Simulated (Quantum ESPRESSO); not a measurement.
# NiS (P6_3/mmc) in Quantum ESPRESSO: convergence with density cutoff

Aim: find how far density cutoff must go before the results for NiS settle, at PBE. This setting moves, with any that are tied to it; all else stays.

Everything below comes from runs of Quantum ESPRESSO 7.5. Logs are shortened: lines on timing, memory, paths and dates and some standing lists are left out, and cuts for length are marked.

## (1) The structure

The structure is hexagonal, space group P6_3/mmc (No. 194). The conventional cell has a = 3.425 Å, b = 3.425 Å, c = 5.340 Å, α = 90.00°, β = 90.00°, γ = 120.00°. Ni (site symmetry -3m) is surrounded by 6 S at 2.39 Å and 2 Ni at 2.67 Å. S (site symmetry -6m2) has 6 Ni at 2.39 Å as nearest neighbours.

## (2) With density cutoff 180 Ry

The input, pw.in:

```
&CONTROL
  calculation = 'scf'
  prefix = 'pwscf'
  outdir = './tmp'
  pseudo_dir = './pseudo'
  tprnfor = .true.
  tstress = .true.
  disk_io = 'nowf'
/
&SYSTEM
  ibrav = 0
  nat = 4
  ntyp = 2
  ecutwfc = 45
  ecutrho = 180
  nbnd = 36
  occupations = 'smearing'
  smearing = 'mv'
  degauss = 0.00367493
  nspin = 2
  starting_magnetization(1) = 0.0556
  starting_magnetization(2) = 0
/
&ELECTRONS
  conv_thr = 8d-10
  electron_maxstep = 120
  mixing_beta = 0.3
/
ATOMIC_SPECIES
Ni    58.6934 ni_pbe_v1.4.uspp.F.UPF
S     32.0600 s_pbe_v1.4.uspp.F.UPF
CELL_PARAMETERS angstrom
   3.4250000000    0.0000000000    0.0000000000
  -1.7125000000    2.9661370080    0.0000000000
   0.0000000000    0.0000000000    5.3400000000
ATOMIC_POSITIONS crystal
Ni     0.0000000000    0.0000000000    0.5000000000
Ni     0.0000000000    0.0000000000    0.0000000000
S      0.6666666667    0.3333333333    0.7500000000
S      0.3333333333    0.6666666667    0.2500000000
K_POINTS automatic
9 9 5 0 0 0
```

Potentials or basis: GBRV 1.5 PBE.

Run with:

```sh
OMP_NUM_THREADS=1 pw.x -in pw.in > pw.out
```

It took 2.9 min on 1 thread of Arm Neoverse V1, shared host; peak memory 0.16 GiB.

Results:

| Item | Value |
| --- | --- |
| Free energy | -9997.9066 eV |
| Pressure | -1.5 GPa |
| Band gap on the k mesh | none (metal or under the smearing width) |
| Net moment | 0.00 μB per cell |
| Absolute moment | 0.00 μB per cell |
| Valence electrons inside the program's atomic spheres | Ni 16.44; S 4.04 |

## (3) With density cutoff 225 Ry

Changes to pw.in since step 2:

```diff
@@ -14,3 +14,3 @@
   ecutwfc = 45
-  ecutrho = 180
+  ecutrho = 225
   nbnd = 36
```

Potentials or basis: GBRV 1.5 PBE.

Run with:

```sh
OMP_NUM_THREADS=1 pw.x -in pw.in > pw.out
```

It took 2.9 min on 1 thread of Arm Neoverse V1, shared host; peak memory 0.18 GiB.

What came out:

```yaml
Free_energy: -9997.9068 eV
Pressure: -1.5 GPa
Band_gap_on_the_k_mesh: none (metal or under the smearing width)
Net_moment: 0.00 μB per cell
Absolute_moment: 0.00 μB per cell
Valence_electrons_inside_the_program's_atomic_spheres: Ni 16.44; S 4.04
```

## (4) With density cutoff 270 Ry

Changes to pw.in since step 3:

```diff
@@ -14,3 +14,3 @@
   ecutwfc = 45
-  ecutrho = 225
+  ecutrho = 270
   nbnd = 36
```

Run with:

```sh
OMP_NUM_THREADS=1 pw.x -in pw.in > pw.out
```

It took 3 min on 1 thread of Arm Neoverse V1, shared host; peak memory 0.21 GiB.

Results:

| Quantity | Value |
| --- | --- |
| Free energy | -9997.9061 eV |
| Pressure | -1.6 GPa |
| Band gap on the k mesh | none (metal or under the smearing width) |
| Net moment | 0.00 μB per cell |
| Absolute moment | 0.00 μB per cell |
| Valence electrons inside the program's atomic spheres | Ni 16.44; S 4.04 |

## (5) With density cutoff 315 Ry

Changes to pw.in since step 4:

```diff
@@ -14,3 +14,3 @@
   ecutwfc = 45
-  ecutrho = 270
+  ecutrho = 315
   nbnd = 36
```

Run with:

```sh
OMP_NUM_THREADS=1 pw.x -in pw.in > pw.out
```

It took 3 min on 1 thread of Arm Neoverse V1, shared host; peak memory 0.23 GiB.

What came out:

* Free energy: -9997.9070 eV
* Pressure: -1.5 GPa
* Band gap on the k mesh: none (metal or under the smearing width)
* Net moment: 0.00 μB per cell
* Absolute moment: 0.00 μB per cell
* Valence electrons inside the program's atomic spheres: Ni 16.44; S 4.04

## (6) With density cutoff 360 Ry

Changes to pw.in since step 5:

```diff
@@ -14,3 +14,3 @@
   ecutwfc = 45
-  ecutrho = 315
+  ecutrho = 360
   nbnd = 36
```

Potentials or basis: GBRV 1.5 PBE.

Run with:

```sh
OMP_NUM_THREADS=1 pw.x -in pw.in > pw.out
```

Run time: 3.1 min. Hardware: 1 thread of Arm Neoverse V1, shared host; peak memory 0.26 GiB.

The run converged. Its results:

```
Free energy                                           : -9997.9061 eV
Pressure                                              : -1.6 GPa
Band gap on the k mesh                                : none (metal or under the smearing width)
Net moment                                            : 0.00 μB per cell
Absolute moment                                       : 0.00 μB per cell
Valence electrons inside the program's atomic spheres : Ni 16.44; S 4.04
```

## (7) With density cutoff 450 Ry

Changes to pw.in since step 6:

```diff
@@ -14,3 +14,3 @@
   ecutwfc = 45
-  ecutrho = 360
+  ecutrho = 450
   nbnd = 36
```

Run with:

```sh
OMP_NUM_THREADS=1 pw.x -in pw.in > pw.out
```

Run time: 3.2 min. Hardware: 1 thread of Arm Neoverse V1, shared host; peak memory 0.32 GiB.

Results (log left out):

```yaml
Free_energy: -9997.9062 eV
Pressure: -1.5 GPa
Band_gap_on_the_k_mesh: none (metal or under the smearing width)
Net_moment: 0.00 μB per cell
Absolute_moment: 0.00 μB per cell
Valence_electrons_inside_the_program's_atomic_spheres: Ni 16.44; S 4.04
```

## (8) With density cutoff 540 Ry

Changes to pw.in since step 7:

```diff
@@ -14,3 +14,3 @@
   ecutwfc = 45
-  ecutrho = 450
+  ecutrho = 540
   nbnd = 36
```

Run with:

```sh
OMP_NUM_THREADS=1 pw.x -in pw.in > pw.out
```

Run time: 3.4 min. Hardware: 1 thread of Arm Neoverse V1, shared host; peak memory 0.39 GiB.

It converged, with:

```yaml
Free_energy: -9997.9060 eV
Pressure: -1.6 GPa
Band_gap_on_the_k_mesh: none (metal or under the smearing width)
Net_moment: 0.00 μB per cell
Absolute_moment: 0.00 μB per cell
Valence_electrons_inside_the_program's_atomic_spheres: Ni 16.44; S 4.04
```

## (9) With density cutoff 720 Ry

Changes to pw.in since step 8:

```diff
@@ -14,3 +14,3 @@
   ecutwfc = 45
-  ecutrho = 540
+  ecutrho = 720
   nbnd = 36
```

Potentials or basis: GBRV 1.5 PBE.

Run with:

```sh
OMP_NUM_THREADS=1 pw.x -in pw.in > pw.out
```

pw.out:

```text
This program is part of the open-source Quantum ESPRESSO suite
     for quantum simulation of materials; please cite
         "P. Giannozzi et al., J. Phys.:Condens. Matter 21 395502 (2009);
         "P. Giannozzi et al., J. Phys.:Condens. Matter 29 465901 (2017);
         "P. Giannozzi et al., J. Chem. Phys. 152 154105 (2020);
     in publications or presentations arising from this work. More details at

     Message from routine setup:
     using ibrav=0 with symmetry is DISCOURAGED, use correct ibrav instead

     G-vector sticks info
     --------------------
     sticks:   dense  smooth     PW     G-vecs:    dense   smooth      PW
     Sum        2077     511    163               119475    14977    2489

     Using Slab Decomposition

     bravais-lattice index     =            0
     lattice parameter (alat)  =       6.4723  a.u.
     unit-cell volume          =     366.0915 (a.u.)^3
     number of atoms/cell      =            4
     number of atomic types    =            2
     number of electrons       =        48.00
     number of Kohn-Sham states=           36
     kinetic-energy cutoff     =      45.0000  Ry
     charge density cutoff     =     720.0000  Ry
     scf convergence threshold =      8.0E-10
     mixing beta               =       0.3000
     number of iterations used =            8  plain     mixing
     Exchange-correlation=  SLA  PW   PBX  PBC
                           (   1   4   3   4   0   0   0)

     celldm(1)=   6.472312  celldm(2)=   0.000000  celldm(3)=   0.000000
     celldm(4)=   0.000000  celldm(5)=   0.000000  celldm(6)=   0.000000

     crystal axes: (cart. coord. in units of alat)
               a(1) = (   1.000000   0.000000   0.000000 )
               a(2) = (  -0.500000   0.866025   0.000000 )
               a(3) = (   0.000000   0.000000   1.559124 )

     reciprocal axes: (cart. coord. in units 2 pi/alat)
               b(1) = (  1.000000  0.577350 -0.000000 )
               b(2) = (  0.000000  1.154701  0.000000 )
               b(3) = (  0.000000 -0.000000  0.641386 )

     PseudoPot. # 1 for Ni read from file:
     ni_pbe_v1.4.uspp.F.UPF
     Pseudo is Ultrasoft + core correction, Zval = 18.0
     Generated by new atomic code, or converted to UPF format
     Using radial grid of  865 points,  6 beta functions with:
                l(1) =   0
                l(2) =   0
                l(3) =   1
                l(4) =   1
                l(5) =   2
                l(6) =   2
     Q(r) pseudized with 10 coefficients,  rinner =    0.980   0.980   0.980
                                                       0.980   0.980

     PseudoPot. # 2 for S  read from file:
     s_pbe_v1.4.uspp.F.UPF
     Pseudo is Ultrasoft + core correction, Zval =  6.0
     Generated by new atomic code, or converted to UPF format
     Using radial grid of  907 points,  6 beta functions with:
                l(1) =   0
                l(2) =   0
                l(3) =   1
                l(4) =   1
                l(5) =   2
                l(6) =   2
     Q(r) pseudized with  8 coefficients,  rinner =    1.300   1.300   1.300
                                                       1.300   1.300

     atomic species   valence    mass     pseudopotential
     Ni               18.00    58.69340     Ni( 1.00)
     S                 6.00    32.06000     S ( 1.00)

     Starting magnetic structure
     atomic species   magnetization
     Ni              0.056
     S               0.000

     24 Sym. Ops., with inversion, found (12 have fractional translation)

   Cartesian axes

     site n.     atom                  positions (alat units)
         1        Ni     tau(   1) = (   0.0000000   0.0000000   0.7795620  )
         2        Ni     tau(   2) = (   0.0000000   0.0000000   0.0000000  )
         3        S      tau(   3) = (   0.5000000   0.2886751   1.1693431  )
         4        S      tau(   4) = (  -0.0000000   0.5773503   0.3897810  )

     number of k points=    36  Marzari-Vanderbilt smearing, width (Ry)=  0.0037
                       cart. coord. in units 2pi/alat
        k(    1) = (   0.0000000   0.0000000   0.0000000), wk =   0.0024691
        k(    2) = (   0.0000000   0.0000000   0.1282772), wk =   0.0049383
        k(    3) = (   0.0000000   0.0000000   0.2565543), wk =   0.0049383
        k(    4) = (   0.0000000   0.1283001   0.0000000), wk =   0.0148148
        k(    5) = (   0.0000000   0.1283001   0.1282772), wk =   0.0296296
        k(    6) = (   0.0000000   0.1283001   0.2565543), wk =   0.0296296
[... 28 lines left out ...]
        k(   35) = (   0.3333333   0.5773503   0.1282772), wk =   0.0098765
        k(   36) = (   0.3333333   0.5773503   0.2565543), wk =   0.0098765

     Dense  grid:   119475 G-vectors     FFT dimensions: (  60,  60,  90)

     Smooth grid:    14977 G-vectors     FFT dimensions: (  27,  27,  48)

     Check: negative core charge=   -0.000003
     Generating pointlists ...
     new r_m :   0.2874 (alat units)  1.8598 (a.u.) for type    1
     new r_m :   0.2874 (alat units)  1.8598 (a.u.) for type    2

     Initial potential from superposition of free atoms

     starting charge      43.9999, renormalised to      48.0000
     Starting wfcs are   34 randomized atomic wfcs +    2 random wfcs

     Self-consistent Calculation

     iteration #  1     ecut=    45.00 Ry     beta= 0.30
     Davidson diagonalization with overlap
     ethr =  1.00E-02,  avg # of iterations =  6.3

     total energy              =    -702.13760691 Ry
     estimated scf accuracy    <     100.14139937 Ry
[... 174 lines left out ...]
     iteration # 19     ecut=    45.00 Ry     beta= 0.30
     Davidson diagonalization with overlap
     ethr =  2.36E-11,  avg # of iterations =  2.4

     Magnetic moment per site  (integrated on atomic sphere of radius R)
     atom   1 (R=0.287)  charge= 16.4390  magn=  0.0002
     atom   2 (R=0.287)  charge= 16.4390  magn=  0.0002
     atom   3 (R=0.287)  charge=  4.0410  magn=  0.0000
     atom   4 (R=0.287)  charge=  4.0410  magn=  0.0000

     End of self-consistent calculation

 ------ SPIN UP ------------

          k = 0.0000 0.0000 0.0000 (  1833 PWs)   bands (ev):

   -90.4763 -90.4719 -50.9418 -50.8872 -50.8872 -50.8871 -50.8822 -50.8822
    -2.8682  -0.6066   5.1522   8.1725   8.1725   9.7728  10.4758  10.4758
    10.6273  10.6273  11.3274  11.3274  11.4496  11.4496  11.9299  12.4541
    14.4271  14.4271  16.5831  17.2070  19.6395  19.6395  22.9508  23.5119
    23.5119  23.5376  23.5376  24.2173
[... 275 lines left out ...]
   -90.4746 -90.4733 -50.9224 -50.9056 -50.8880 -50.8880 -50.8864 -50.8864
    -0.4975  -0.4975   6.3453   6.4813   6.4813   7.1589   8.6146   8.6146
    10.9482  10.9520  10.9520  11.2366  11.5127  11.5127  11.7686  11.7686
    14.0578  14.0578  17.9860  18.6195  18.6195  19.7220  21.8090  22.2716
    22.6239  22.6239  25.5863  25.5863

 ------ SPIN DOWN ----------

          k = 0.0000 0.0000 0.0000 (  1833 PWs)   bands (ev):

   -90.4760 -90.4716 -50.9415 -50.8870 -50.8870 -50.8868 -50.8820 -50.8820
    -2.8681  -0.6065   5.1522   8.1727   8.1727   9.7729  10.4760  10.4760
    10.6275  10.6275  11.3275  11.3275  11.4499  11.4499  11.9300  12.4542
    14.4273  14.4273  16.5832  17.2071  19.6396  19.6396  22.9509  23.5120
    23.5120  23.5376  23.5376  24.2174
[... 275 lines left out ...]
   -90.4743 -90.4730 -50.9221 -50.9053 -50.8878 -50.8878 -50.8862 -50.8862
    -0.4974  -0.4974   6.3454   6.4814   6.4814   7.1590   8.6148   8.6148
    10.9483  10.9522  10.9522  11.2368  11.5129  11.5129  11.7688  11.7688
    14.0581  14.0581  17.9861  18.6196  18.6196  19.7221  21.8091  22.2717
    22.6239  22.6239  25.5864  25.5864

     the Fermi energy is    12.9421 ev

!    total energy              =    -734.83255834 Ry
     estimated scf accuracy    <          6.2E-10 Ry
     smearing contrib. (-TS)   =      -0.00014145 Ry
     internal energy E=F+TS    =    -734.83241689 Ry

     The total energy is F=E-TS. E is the sum of the following terms:
     one-electron contribution =    -518.71110253 Ry
     hartree contribution      =     284.44130304 Ry
     xc contribution           =     -88.15973762 Ry
     ewald contribution        =    -412.40287978 Ry

     total magnetization       =     0.00 Bohr mag/cell
     absolute magnetization    =     0.00 Bohr mag/cell

     convergence has been achieved in  19 iterations

     Forces acting on atoms (cartesian axes, Ry/au):

     atom    1 type  1   force =     0.00000000    0.00000000    0.00000000
     atom    2 type  1   force =     0.00000000    0.00000000    0.00000000
     atom    3 type  2   force =     0.00000000    0.00000000    0.00000000
     atom    4 type  2   force =    -0.00000000   -0.00000000   -0.00000000

     Total force =     0.000000     Total SCF correction =     0.000000

     Computing stress (Cartesian axis) and pressure

          total   stress  (Ry/bohr**3)                   (kbar)     P=      -15.53
  -0.00002274   0.00000000   0.00000000           -3.35        0.00        0.00
   0.00000000  -0.00002274   0.00000000            0.00       -3.35        0.00
   0.00000000   0.00000000  -0.00027127            0.00        0.00      -39.90

=------------------------------------------------------------------------------=
   JOB DONE.
=------------------------------------------------------------------------------=
```

Run time: 3.8 min. Hardware: 1 thread of Arm Neoverse V1, shared host; peak memory 0.54 GiB.

What came out:

| Quantity | Value |
| --- | --- |
| Free energy | -9997.9063 eV |
| Pressure | -1.6 GPa |
| Band gap on the k mesh | none (metal or under the smearing width) |
| Net moment | 0.00 μB per cell |
| Absolute moment | 0.00 μB per cell |
| Valence electrons inside the program's atomic spheres | Ni 16.44; S 4.04 |

## (10) The series at a glance

```csv
density cutoff,"energy less the tightest run, at zero smearing (meV/atom)",pressure (GPa),SCF cycles,CPU time (s),peak memory (GiB)
180 Ry,-0.09,-1.53,19,170,0.16
225 Ry,-0.13,-1.54,19,170,0.18
270 Ry,0.04,-1.57,19,180,0.21
315 Ry,-0.17,-1.53,19,180,0.23
360 Ry,0.05,-1.56,19,190,0.26
450 Ry,0.02,-1.54,19,190,0.32
540 Ry,0.07,-1.55,19,200,0.39
720 Ry,0.00,-1.55,19,230,0.54
```

Against the tightest run, the energy stays within 1 meV/atom from 180 Ry on; the pressure stays within 0.1 GPa from 180 Ry on. The tightest run that finished is the yardstick and may itself not be fully converged.
